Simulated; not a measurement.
Ga2O3:

```
CELL_PARAMETERS angstrom
2.31792 1.25813 4.47427
-2.55099 1.42870 4.54915
0.03118 -3.00436 4.61371
ATOMIC_POSITIONS crystal
Ga 0.35532 0.35765 0.35486
Ga 0.14258 0.14427 0.14809
Ga 0.64685 0.64193 0.64522
Ga 0.85929 0.85231 0.85450
O 0.55159 0.94818 0.25058
O 0.24989 0.55250 0.94857
O 0.94469 0.25449 0.54970
O 0.44761 0.05485 0.74695
O 0.74922 0.44350 0.05594
O 0.05295 0.75033 0.44558
```

Base run:

* Program: an electronic-structure code
* Functional: LDA
* Potentials or basis: built-in PAW
* Cutoff: 420 eV (not typed: the program's choice for these potentials)
* k mesh: 7 × 7 × 6
* Occupations: fermi-dirac, width 0.05 eV
* Spin: no spin polarisation

Its results: band gap on the k mesh 2.60 eV, indirect (least direct gap 2.79 eV); pressure -2.8 GPa; largest force 0.904 eV/Å.

Q: The run is repeated on the same cell with these changes: functional from LDA to PBE; k mesh from 7 × 7 × 6 to 3 × 3 × 3. What comes out?

A: Band gap on the k mesh 2.75 eV, indirect (least direct gap 2.85 eV); pressure 12.1 GPa; largest force 0.976 eV/Å.

Several settings changed at once, so the effect can't be laid on one alone.

Caveats: some runs use coarse meshes; the PAW data sets come from PBE, with cores solved anew for the run's functional, which leaves a small shift of forces and pressure (some runs); odd divisions of the mesh miss points on the zone boundary, where band edges often lie, so the gap on the mesh can be too wide (some runs).

A k mesh can miss the band edges.

Wall times with 10 atoms in the input: PBE single point, 1.5 s; LDA band structure, 27 s. They ran on 4 threads of Intel Xeon Platinum 8488C (Sapphire Rapids). Launch command: `dft run input.yaml --threads 4 --pin off --max-ram 11264MiB --backend cpu --events-out ev --progress --plain --runs-dir out`. The times give a sense of scale, and aren't a controlled comparison. The hosts were shared with other jobs. The program was a development build.
